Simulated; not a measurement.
Varying the input for YMg

The reference input for the program (plane-wave DFT with PAW):

```yaml
crystal:
  lattice:
    - [3.797, 0.0, 0.0]
    - [0.0, 3.797, 0.0]
    - [0.0, 0.0, 3.797]
  atoms:
    - { symbol: "Y", position: [0.5, 0.5, 0.5] }
    - { symbol: Mg, position: [0.0, 0.0, 0.0] }
basis:
  ecutwfc: 420
kpoints:
  mp_grid: { grid: [4, 4, 4] }
hamiltonian:
  xc: pbe
scf:
  occupations: { method: gaussian, width: 0.1 }
output:
  forces: true
  stress: true
  eigenvalues: true
```

Command:

```bash
dft run input.yaml --threads 1 --pin off --max-ram 1331MiB --backend cpu --events-out ev --progress --plain --runs-dir out
```

The run converges in 6 SCF iterations on 10 irreducible k-points: pressure -0.12 GPa, no gap.

The inputs are trials, many of them unsound on purpose. Their numbers show the effect of the settings and aren't properties of the material. Each trial's input is given as a difference from the reference's; energies are extrapolated to zero smearing where there is one, and pressure is positive in compression. Charged cells sit in a uniform background, and their pressures hang on that convention.

Trial 1 (strained):

```diff
 crystal:
   lattice:
-    - [3.797, 0.0, 0.0]
-    - [0.0, 3.797, 0.0]
-    - [0.0, 0.0, 3.797]
+    - [3.4876063041, -0.0642680778, 0.159189206]
+    - [-0.0642680778, 3.8324961183, 0.0470845868]
+    - [0.159189206, 0.0470845868, 3.9658747151]
   atoms:
-    - { symbol: "Y", position: [0.5, 0.5, 0.5] }
+    - { symbol: "Y", position: [0.5, 0.5, 0.5], spin: 1.0 }
 kpoints:
-  mp_grid: { grid: [4, 4, 4] }
+  mp_grid: { kspacing: 0.81 }
 hamiltonian:
-  xc: pbe
+  xc: pw92
 scf:
+  lower_state_search: "off"
 output:
+  populations: true
+  dos: { projected: true }
+magnetization:
+  spin_polarized: true
```

The run converges in 19 SCF iterations on 10 irreducible k-points: pressure -2.01 GPa, no gap, cell moment 0.00 μB. It warns that the starting moments were lost.

Trial 2:

```diff
 scf:
-  occupations: { method: gaussian, width: 0.1 }
+  occupations: { method: cold, width: 0.11 }
```

The run converges in 6 SCF iterations on 10 irreducible k-points: energy 2.06 meV per atom above the reference, pressure -0.27 GPa, no gap.

Trial 3:

```diff
 crystal:
   lattice:
-    - [3.797, 0.0, 0.0]
-    - [0.0, 3.797, 0.0]
-    - [0.0, 0.0, 3.797]
+    - [3.9076539456, 0.0, 0.0]
+    - [0.0, 3.9076539456, 0.0]
+    - [0.0, 0.0, 3.9076539456]
 basis:
-  ecutwfc: 420
+  ecutwfc: "22 Ha"
+  xc_grid: 3
 kpoints:
-  mp_grid: { grid: [4, 4, 4] }
+  mp_grid: { grid: [1, 2, 3] }
 hamiltonian:
-  xc: pbe
+  xc: lda
 scf:
-  occupations: { method: gaussian, width: 0.1 }
+  occupations: { method: gaussian, width: 0.45 }
+  n_extra_bands: 0
+  mixing: { beta: 0.34, ndim: 1 }
+  initial_density: { chi_scale: 0, normalization: atom }
+  max_iter: 59
+efield:
+  axis: 0
+  amplitude: 0.1
```

The program refuses the input:

```text
Error: invalid value for `efield.axis`: must be in [1, 3]; got 0
```

Next try, with these keys changed back:

```diff
-efield:
-  axis: 0
-  amplitude: 0.1
```

The program refuses the input:

```text
Error: inconsistent input (scf.n_extra_bands, scf.occupations.method): n_bands = 11 leaves no empty band above the 11 bands per channel that the deck's 21 electrons occupy, and the occupations search for the Fermi level (a smearing at a finite width, or tetrahedra): a level found among occupied bands alone can fill a metal as an insulator …
```

Next try, with these keys changed back:

```diff
 scf:
-  n_extra_bands: 0
```

The run converges in 37 SCF iterations on 4 irreducible k-points: pressure -5.40 GPa, no gap. It warns that the mesh lowers the symmetry.

Trial 4:

```diff
 hamiltonian:
+  dispersion: d3bj
 scf:
+  n_extra_bands: 5
+  algorithm: direct_min
+  max_iter: 86
```

The run converges in 4 SCF iterations on 10 irreducible k-points: pressure -1.96 GPa, no gap.

Trial 5:

```diff
 kpoints:
-  mp_grid: { grid: [4, 4, 4] }
+  mp_grid: { kspacing: 0.56 }
 hamiltonian:
-  xc: pbe
+  xc: rpbe
```

The run converges in 6 SCF iterations on 4 irreducible k-points: pressure 0.65 GPa, no gap.

Trial 6:

```diff
+total_charge: 0.1
 kpoints:
-  mp_grid: { grid: [4, 4, 4] }
+  mp_grid: { kspacing: 0.53 }
 hamiltonian:
-  xc: pbe
+  xc: pbesol
 scf:
+  eigensolver: { kind: rmm-diis }
+  max_iter: 52
```

The program refuses the input:

```text
Error: YAML parse error: error: line 18 column 24: unknown variant `rmm-diis`, expected one of auto, dense, davidson, support_functions
```

Next try, with these keys changed back:

```diff
 scf:
-  eigensolver: { kind: rmm-diis }
```

The run converges in 6 SCF iterations on 10 irreducible k-points: pressure -0.34 GPa (with the neutralising background of the charged cell), no gap.